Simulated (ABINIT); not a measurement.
# AlP (F-43m) in ABINIT: single point with PBE

Aim: the single point of AlP with PBE.

Program: ABINIT 10.8.3 (patched build). These are calculated values, not measurements. Logs are shortened: lines on timing, memory, paths and dates and some standing lists are left out, and cuts for length are marked. The log counts tension as positive stress, the text compression.

**Measured values to compare with.**

A printed reference work, data compilation reports, for a bulk crystal of AlP at 4.2 K: band gap 2.505 eV (indirect).

How close the calculation comes is told below.

### Step 1. The structure

Symmetry: F-43m, No. 216, cubic system. Conventional cell: a = 5.451 Å, b = 5.451 Å, c = 5.451 Å, α = 90.00°, β = 90.00°, γ = 90.00°. P (site symmetry -43m) has 4 Al at 2.36 Å as nearest neighbours. Al (site symmetry -43m) has 4 P at 2.36 Å as nearest neighbours.

### Step 2. Single point, PBE

run.abi

```
# Pseudopotentials
pp_dirpath "./"
pseudos "P.upf, Al.upf"

# Structure
acell 3*1.0 Angstrom
rprim
     0.0000000000     2.7255000000     2.7255000000
     2.7255000000     0.0000000000     2.7255000000
     2.7255000000     2.7255000000     0.0000000000
ntypat 2
znucl 15 13
natom 2
typat 1 2
xred
     0.7500000000     0.7500000000     0.7500000000
     0.0000000000     0.0000000000     0.0000000000

# Plane-wave basis
ecut 435.382180 eV

# k points
kptopt 1
ngkpt 6 6 6
nshiftk 1
shiftk 0.0 0.0 0.0

# Exchange and correlation
ixc 11

# Bands and occupations
nband 8
occopt 3
tsmear 0.05 eV

# SCF cycle
nstep 100
tolvrs 1.0e-10

# Output
iomode 3
prtwf 0
prteig 0
prtebands 0
enunit 1
prtvol 2
prtden 1
prtvha 1
prtvclmb 1
prtpot 1
prtelf 1
```

Potentials or basis: PseudoDojo NC SR PBE v0.4.1 standard.

The run is started by

```
$ mpirun --bind-to none -np 4 abinit run.abi > log 2>&1
```

run.abo:

```text
.Version 10.8.3 of ABINIT
 Symmetries : space group F-4 3 m (#216); Bravais cF (face-center cubic)
================================================================================
 Values of the parameters that define the memory need of the present run
     intxc =       0    ionmov =       0      iscf =       7    lmnmax =       6
     lnmax =       6     mgfft =      30  mpssoang =       3    mqgrid =    3001
     natom =       2  nloc_mem =       1    nspden =       1   nspinor =       1
    nsppol =       1      nsym =      24    n1xccc =    2501    ntypat =       2
    occopt =       3   xclevel =       2
       mpw =         853          nfft =       27000          nkpt =          16
================================================================================
================================================================================

--------------------------------------------------------------------------------
------------- Echo of variables that govern the present computation ------------
--------------------------------------------------------------------------------
 -outvars: echo values of preprocessed input variables --------
            acell      1.8897261259E+00  1.8897261259E+00  1.8897261259E+00 Bohr
              amu      3.09737620E+01  2.69815390E+01
             ecut      1.60000000E+01 Hartree
           enunit           1
              ixc          11
         kptrlatt        6    0    0      0    6    0      0    0    6
          kptrlen      4.37030052E+01
            natom           2
            nband           8
            ngfft          30      30      30
             nkpt          16
            nstep         100
             nsym          24
           ntypat           2
           occopt           3
        prtebands           0
           prteig           0
           prtelf           1
           prtpot           1
         prtvclmb           1
           prtvha           1
           prtvol           2
            prtwf           0
            rprim      0.0000000000E+00  2.7255000000E+00  2.7255000000E+00
                       2.7255000000E+00  0.0000000000E+00  2.7255000000E+00
                       2.7255000000E+00  2.7255000000E+00  0.0000000000E+00
          spgroup         216
           tolvrs      1.00000000E-10
           tsmear      1.83746611E-03 Hartree
            typat      1  2
           xangst      4.0882500000E+00  4.0882500000E+00  4.0882500000E+00
                       0.0000000000E+00  0.0000000000E+00  0.0000000000E+00
            xcart      7.7256728342E+00  7.7256728342E+00  7.7256728342E+00
                       0.0000000000E+00  0.0000000000E+00  0.0000000000E+00
             xred      7.5000000000E-01  7.5000000000E-01  7.5000000000E-01
                       0.0000000000E+00  0.0000000000E+00  0.0000000000E+00
            znucl       15.00000   13.00000

================================================================================

 chkinp: Checking input parameters for consistency.

================================================================================
== DATASET  1 ==================================================================

--- !DatasetInfo
iteration_state: {dtset: 1, }
dimensions: {natom: 2, nkpt: 16, mband: 8, nsppol: 1, nspinor: 1, nspden: 1, mpw: 853, }
cutoff_energies: {ecut:  16.0, pawecutdg:  -1.0, }
electrons: {nelect:   8.00000000E+00, charge:   0.00000000E+00, occopt:   3.00000000E+00, tsmear:   1.83746611E-03, }
meta: {optdriver: 0, ionmov: 0, optcell: 0, iscf: 7, paral_kgb: 0, }
...

[... 124 lines left out ...]
  -0.3333  0.1667  0.0000    1  2.89318E-07 kpt; spin; max resid(k); each band:
  2.40E-16 7.00E-16 6.71E-16 1.35E-16 1.02E-15 7.48E-15 4.50E-14 2.89E-07
  -0.1667  0.1667  0.0000    1  8.62684E-09 kpt; spin; max resid(k); each band:
  3.73E-16 4.25E-16 4.46E-16 1.34E-16 4.02E-15 8.38E-14 1.62E-13 8.63E-09
   0.3333  0.3333  0.0000    1  1.72216E-08 kpt; spin; max resid(k); each band:
  2.95E-16 8.33E-16 1.50E-16 1.48E-16 5.58E-16 1.13E-15 3.04E-12 1.72E-08
   0.5000  0.3333  0.0000    1  2.97271E-13 kpt; spin; max resid(k); each band:
  1.21E-16 9.15E-16 7.57E-16 1.27E-16 5.95E-16 1.55E-15 3.39E-14 2.97E-13
  -0.3333  0.3333  0.0000    1  6.62604E-09 kpt; spin; max resid(k); each band:
  8.47E-17 4.76E-16 1.39E-15 7.37E-17 9.14E-16 2.51E-14 6.96E-10 6.63E-09
   0.5000  0.5000  0.0000    1  1.22606E-05 kpt; spin; max resid(k); each band:
  3.85E-18 1.24E-15 1.37E-16 1.28E-16 9.44E-17 1.37E-15 1.48E-08 1.23E-05
   0.5000  0.3333  0.1667    1  8.98446E-09 kpt; spin; max resid(k); each band:
  2.49E-16 6.28E-16 7.82E-16 3.61E-16 3.47E-16 1.77E-15 3.69E-15 8.98E-09
  -0.3333  0.3333  0.1667    1  1.79058E-10 kpt; spin; max resid(k); each band:
  1.06E-16 6.88E-16 1.35E-15 3.32E-16 4.67E-16 1.53E-15 2.22E-13 1.79E-10
  -0.3333  0.5000  0.1667    1  9.12205E-15 kpt; spin; max resid(k); each band:
  2.76E-17 7.98E-16 1.53E-15 5.29E-17 9.70E-17 1.97E-15 5.80E-16 9.12E-15
 reduced coordinates (array xred) for    2 atoms
       0.750000000000      0.750000000000      0.750000000000
       0.000000000000      0.000000000000      0.000000000000
 rms dE/dt=  0.0000E+00; max dE/dt=  0.0000E+00; dE/dt below (all hartree)
    1       0.000000000000      0.000000000000      0.000000000000
    2       0.000000000000      0.000000000000      0.000000000000

 cartesian coordinates (angstrom) at end:
    1      4.08825000000000     4.08825000000000     4.08825000000000
    2      0.00000000000000     0.00000000000000     0.00000000000000

 cartesian forces (hartree/bohr) at end:
    1     -0.00000000000000    -0.00000000000000    -0.00000000000000
    2     -0.00000000000000    -0.00000000000000    -0.00000000000000
 frms,max,avg= 0.0000000E+00 0.0000000E+00   0.000E+00  0.000E+00  0.000E+00 h/b

 cartesian forces (eV/Angstrom) at end:
    1     -0.00000000000000    -0.00000000000000    -0.00000000000000
    2     -0.00000000000000    -0.00000000000000    -0.00000000000000
 frms,max,avg= 0.0000000E+00 0.0000000E+00   0.000E+00  0.000E+00  0.000E+00 e/A
 length scales=  1.889726125908  1.889726125908  1.889726125908 bohr
              =  1.000000000000  1.000000000000  1.000000000000 angstroms
 Fermi (or HOMO) energy (eV) =   4.65944   Average Vxc (eV)=  -9.07842
 Eigenvalues (   eV  ) for nkpt=  16  k points:
 kpt#   1, nband=  8, wtk=  0.00463, kpt=  0.0000  0.0000  0.0000 (reduced coord)
  -7.66274    3.87598    3.87598    3.87598    7.20045    8.44186    8.44186    8.44186
 kpt#   2, nband=  8, wtk=  0.03704, kpt=  0.1667  0.0000  0.0000 (reduced coord)
  -7.35794    1.99855    3.63229    3.63229    7.51711    8.87909    8.87909    9.55775
 kpt#   3, nband=  8, wtk=  0.03704, kpt=  0.3333  0.0000  0.0000 (reduced coord)
  -6.56387   -0.47862    3.25910    3.25910    6.94133    8.92514    8.92514   11.82800
 kpt#   4, nband=  8, wtk=  0.01852, kpt=  0.5000  0.0000  0.0000 (reduced coord)
  -5.97218   -1.67781    3.10870    3.10870    6.70270    8.69375    8.69375   12.15998
 kpt#   5, nband=  8, wtk=  0.02778, kpt=  0.1667  0.1667  0.0000 (reduced coord)
  -7.25519    2.17787    3.12530    3.12530    7.47120    8.57903    9.75159    9.75159
 kpt#   6, nband=  8, wtk=  0.11111, kpt=  0.3333  0.1667  0.0000 (reduced coord)
  -6.61144    0.26070    2.53500    2.69535    7.27940    8.84333    9.66932   10.30432
 kpt#   7, nband=  8, wtk=  0.11111, kpt=  0.5000  0.1667  0.0000 (reduced coord)
  -5.85197   -1.32018    1.86670    2.67031    7.19766    8.97122    9.81564   11.29882
 kpt#   8, nband=  8, wtk=  0.11111, kpt= -0.3333  0.1667  0.0000 (reduced coord)
  -6.06567   -0.92118    1.63899    3.04906    7.62426    9.00861    9.52769   11.62318
 kpt#   9, nband=  8, wtk=  0.05556, kpt= -0.1667  0.1667  0.0000 (reduced coord)
  -6.88146    0.81955    2.24174    3.56786    8.23389    8.93073    9.19400   10.05676
 kpt#  10, nband=  8, wtk=  0.02778, kpt=  0.3333  0.3333  0.0000 (reduced coord)
  -6.17107   -0.15037    2.13728    2.13728    6.08874    7.06339   12.34946   12.34946
 kpt#  11, nband=  8, wtk=  0.11111, kpt=  0.5000  0.3333  0.0000 (reduced coord)
  -5.53020   -1.05350    1.10128    2.02079    6.14667    7.78169   12.32508   12.44466
 kpt#  12, nband=  8, wtk=  0.05556, kpt= -0.3333  0.3333  0.0000 (reduced coord)
  -5.47122   -1.03489    0.32654    2.39960    6.70243   10.28731   11.46674   11.70359
 kpt#  13, nband=  8, wtk=  0.01389, kpt=  0.5000  0.5000  0.0000 (reduced coord)
  -5.30489   -1.45072    1.76020    1.76020    5.44050    6.34433   14.97722   14.97795
 kpt#  14, nband=  8, wtk=  0.11111, kpt=  0.5000  0.3333  0.1667 (reduced coord)
  -5.93464   -0.56004    1.18635    2.27618    7.73176    8.71993    9.39059   12.11497
 kpt#  15, nband=  8, wtk=  0.11111, kpt= -0.3333  0.3333  0.1667 (reduced coord)
  -5.47033   -1.13145    0.73069    1.88187    7.92635    8.85874   10.78006   11.54182
 kpt#  16, nband=  8, wtk=  0.05556, kpt= -0.3333  0.5000  0.1667 (reduced coord)
  -5.26737   -1.18112    0.94995    1.19208    7.18873    8.19681   11.54437   11.89751
 Total charge density [el/Bohr^3]
)     Maximum=    1.2356E-01  at reduced coord.    0.8000    0.8333    0.8333
)Next maximum=    1.2356E-01  at reduced coord.    0.5333    0.8333    0.8333
)     Minimum=    1.5021E-03  at reduced coord.    0.0000    0.0000    0.0000
)Next minimum=    3.0068E-03  at reduced coord.    0.2667    0.2333    0.2333
   Integrated=    8.0000E+00

--- !EnergyTerms
iteration_state     : {dtset: 1, }
comment             : Components of total free energy in Hartree
kinetic             :  3.40177514558338E+00
hartree             :  9.20128462639067E-01
xc                  : -3.15381756410459E+00
Ewald energy        : -8.73435525365249E+00
psp_core            :  3.55436275216982E-01
local_psp           : -3.48570548098496E+00
non_local_psp       :  1.40860009353926E+00
internal            : -9.28793832176335E+00
'-kT*entropy'       : -2.81284934828066E-10
total_energy        : -9.28793832204464E+00
total_energy_eV     : -2.52737677110005E+02
band_energy         : -1.71029543057621E-01
...

 Cartesian components of stress tensor (hartree/bohr^3)
  sigma(1 1)= -8.74244266E-05  sigma(3 2)=  0.00000000E+00
  sigma(2 2)= -8.74244266E-05  sigma(3 1)=  0.00000000E+00
  sigma(3 3)= -8.74244266E-05  sigma(2 1)=  0.00000000E+00

-Cartesian components of stress tensor (GPa)         [Pressure=  2.5721E+00 GPa]
- sigma(1 1)= -2.57211543E+00  sigma(3 2)=  0.00000000E+00
- sigma(2 2)= -2.57211543E+00  sigma(3 1)=  0.00000000E+00
- sigma(3 3)= -2.57211543E+00  sigma(2 1)=  0.00000000E+00

== END DATASET(S) ==============================================================
================================================================================

 -outvars: echo values of variables after computation  --------
            acell      1.8897261259E+00  1.8897261259E+00  1.8897261259E+00 Bohr
           etotal     -9.2879383220E+00
            fcart     -0.0000000000E+00 -0.0000000000E+00 -0.0000000000E+00
                      -0.0000000000E+00 -0.0000000000E+00 -0.0000000000E+00
            rprim      0.0000000000E+00  2.7255000000E+00  2.7255000000E+00
                       2.7255000000E+00  0.0000000000E+00  2.7255000000E+00
                       2.7255000000E+00  2.7255000000E+00  0.0000000000E+00
           strten     -8.7424426625E-05 -8.7424426625E-05 -8.7424426625E-05
                       0.0000000000E+00  0.0000000000E+00  0.0000000000E+00
           xangst      4.0882500000E+00  4.0882500000E+00  4.0882500000E+00
                       0.0000000000E+00  0.0000000000E+00  0.0000000000E+00
             xred      7.5000000000E-01  7.5000000000E-01  7.5000000000E-01
                       0.0000000000E+00  0.0000000000E+00  0.0000000000E+00
 Calculation completed.
```

Wall time 2.1 s (4 MPI ranks of Arm Neoverse V2, shared host); peak memory 0.24 GiB.

What came out:

```yaml
Free_energy: -252.7377 eV
Pressure: 2.6 GPa
Band_gap_on_the_k_mesh: 1.56 eV, indirect (least direct gap 3.32 eV)
Valence_electrons_inside_the_program's_atomic_spheres: P 2.85; Al 0.92
```

### Step 3. How close it comes

Step 2. A measured gap of AlP is 2.505 eV (indirect; 4.2 K; a printed reference work, data compilation); the calculated 1.56 eV misses it by -0.94 eV. The value is that of PBE on a finite k mesh, which can miss the band edges, without temperature or zero-point motion. Semilocal functionals fall short of measured gaps as a rule.
